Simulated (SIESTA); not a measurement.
Crystal: SiO2.

```
Si O
1.0
     4.23317    0.00000    0.00000
     0.00000    4.23317    0.00000
     0.00000    0.00000    2.69349
Si O
2 4
Direct
  0.00000 0.00000 0.00000
  0.50000 0.50000 0.50000
  0.80684 0.19316 0.50000
  0.30684 0.30684 0.00000
  0.19316 0.80684 0.50000
  0.69316 0.69316 0.00000
```

The cell comes from a database or a generator and needn't be the stable form of this composition.

Base run:

* Program: SIESTA 5.4.2
* Functional: PBE
* Potentials or basis: SG15 1.2 (PBE files) or PseudoDojo by element
* Basis: DZP (energy shift 0.003 Ry)
* Grid cutoff: 800 Ry
* Energy shift: 0.003 Ry
* k mesh: 6 × 6 × 10
* Occupations: fermi-dirac, width 0.05 eV
* Spin: no spin polarisation

Its results: band gap on the k mesh 4.98 eV, direct; pressure 5.5 GPa; largest force 0.144 eV/Å.

Problem. After a change of settings the same cell gave: band gap on the k mesh 4.94 eV, direct; pressure 2.4 GPa; largest force 0.043 eV/Å. Which change was it?
A. potentials or basis from SG15 1.2 (PBE files) or PseudoDojo by element to PseudoDojo 0.5 standard (PBE files)
B. functional from PBE to vdW-DF2; potentials or basis from SG15 1.2 (PBE files) or PseudoDojo by element to PseudoDojo 0.4 standard (PBE files)
C. functional from PBE to vdW-DF-C09; potentials or basis from SG15 1.2 (PBE files) or PseudoDojo by element to PseudoDojo 0.4 standard (PBE files)
D. functional from PBE to optB88-vdW; potentials or basis from SG15 1.2 (PBE files) or PseudoDojo by element to PseudoDojo 0.4 standard (PBE files)

Solution. A.

Caveats: the basis of atomic orbitals isn't converged, which shifts pressures, moduli and gaps.

Time and hardware: 12 timed runs behind this (inputs of 6 atoms) needed 2 to 5.1 min of wall time each (median 3.6 min), on one thread of Arm Neoverse N1 or Intel Xeon 6975P-C (Granite Rapids). Among them: optB88-vdW single point, 2.1 min; vdW-DF-C09 single point, 2.1 min; vdW-DF single point, 2.2 min; vdW-DF2 single point, 2.4 min; PBE single point (6 runs), 4.9 to 5.1 min each. Launch command of the longest: `siesta SiO2.fdf > SiO2.out 2>&1`. This isn't a like-for-like benchmark. The hosts were shared with other jobs.
